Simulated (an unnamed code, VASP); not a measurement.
One calculation of Cr, two programs

Contents of INCAR:

```
PREC = Accurate ; ENCUT = 520
EDIFF = 1E-7 ; ISMEAR = 0
SIGMA = 0.05 ; LREAL = False
LASPH = True ; NELM = 100
ALGO = Fast ; ISIF = 2
LWAVE = False ; LCHARG = False
GGA = PE ; NBANDS = 12
```

Contents of KPOINTS:

```
regular mesh
0
Gamma
  22 22 22
```

Contents of POSCAR:

```
Cr
1.0
   -1.4428507987      1.4428507987      1.4428507987
    1.4428507987     -1.4428507987      1.4428507987
    1.4428507987      1.4428507987     -1.4428507987
Cr
1
Direct
    0.0000000000      0.0000000000      0.0000000000
```

Input for the unnamed code:

```yaml
crystal:
  lattice:
    - [-1.4428507987, 1.4428507987, 1.4428507987]
    - [1.4428507987, -1.4428507987, 1.4428507987]
    - [1.4428507987, 1.4428507987, -1.4428507987]
  atoms:
    - { symbol: Cr, position: [0.0, 0.0, 0.0] }
basis:
  ecutwfc: 420
  ecutrho_ratio: 4
kpoints:
  mp_grid: { grid: [22, 22, 22] }
hamiltonian:
  xc: pbe
scf:
  occupations: { method: gaussian, width: 0.05 }
output:
  forces: true
  stress: true
  eigenvalues: true
```

Alike in both runs: task single point; functional PBE; k mesh 22 × 22 × 22; occupations gaussian, width 0.05 eV; no spin polarisation.

|  | VASP | unnamed code |
| --- | --- | --- |
| version | VASP 6.6.1 | unnamed code |
| potentials or method | VASP PAW PBE potentials, release 64 (Cr_pv) | scalar-relativistic, plane waves, PAW |
| plane-wave cutoff (eV) | 520 | 420 |
| valence electrons in the cell | 12 | 14 |

VASP gave:

| Property | Result |
| --- | --- |
| gap on the k mesh at the Fermi level (eV) | none |
| pressure (GPa) | -9.7 |

Task: What did the unnamed code give for the same quantities?

Result: gap on the k mesh at the Fermi level (eV): none; pressure (GPa): -9.3.

A gap of «none» marks a metal or a gap that the smearing closes. The two sets of potentials don't hold the same shells in valence.

Caveats: the run has no spin polarisation. Spin polarisation is off, so any magnetic state and its effect on volume and gap are missing.

Time and hardware:

- unnamed code: 2.2 s of wall time on 1 thread of an Arm Neoverse V2, started by `dft run input.yaml --threads 1 --pin off --max-ram 2560MiB --backend cpu --events-out ev --progress --plain --runs-dir out`.

Each run was timed once on a host shared with other jobs, which can slow it. A run may also have computed things that aren't shown. The unnamed code was a development build.
